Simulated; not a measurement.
Level of theory: DFT PBE, scalar-relativistic, plane waves, PAW. Settings: cutoff 420 eV, Γ-centred meshes spaced at most about 0.3 Å⁻¹ (2π included), Gaussian smearing. No spin polarisation.

These are static total energies at zero pressure.

Two relaxed structures of KMgF3:

1.

```
CELL_PARAMETERS angstrom
3.14941 1.81831 5.73725
-3.14941 1.81831 5.73725
0.00000 -3.63662 5.73725
ATOMIC_POSITIONS crystal
K 0.50000 0.50000 0.50000
K 0.00000 0.00000 0.00000
Mg 0.75000 0.75000 0.75000
Mg 0.25000 0.25000 0.25000
F 0.04217 0.45783 0.75000
F 0.75000 0.04217 0.45783
F 0.45783 0.75000 0.04217
F 0.95783 0.54217 0.25000
F 0.25000 0.95783 0.54217
F 0.54217 0.25000 0.95783
```

2.

```
CELL_PARAMETERS angstrom
4.82003 -1.52945 0.00000
4.82003 1.52945 0.00000
-3.47441 0.00000 5.74005
ATOMIC_POSITIONS crystal
K 0.21652 0.21652 0.00616
Mg 0.14515 0.14515 0.43230
F 0.96331 0.96331 0.12512
F 0.75638 0.75638 0.37353
F 0.62580 0.62580 0.61496
```

Question: Which would you expect to be lower, and how large is the difference?

Answer: Cell 2 is lower, by 84 meV/atom. Cell 1 has the calcite type, space group R-3c (No. 167), 19.7 Å³/atom and a gap of 5.54 eV on its mesh; cell 2 has space group Cm (No. 8), 16.9 Å³/atom and a gap of 5.47 eV. Counting F atoms around K and Mg (those within 1.25 times the shortest such distance or 1.15 times the sum of covalent radii), cell 1 has K 6, Mg 3 and cell 2 has K 7, Mg 5. The denser one is the lower, and pressure would at first widen the difference. Both come from invented guesses. The lowest form computed isn't among them: it has the cubic perovskite type, space group Pm-3m (No. 221), 13.3 Å³/atom, is reached from a cell as deposited in COD and lies 196 meV/atom below the best shown.

Kohn–Sham gaps at this level usually fall short of measured ones. Cells relaxed within their symmetry can be saddle points. Some structure types and database cells were kept out of the candidates from the start, so a known form may be missing.
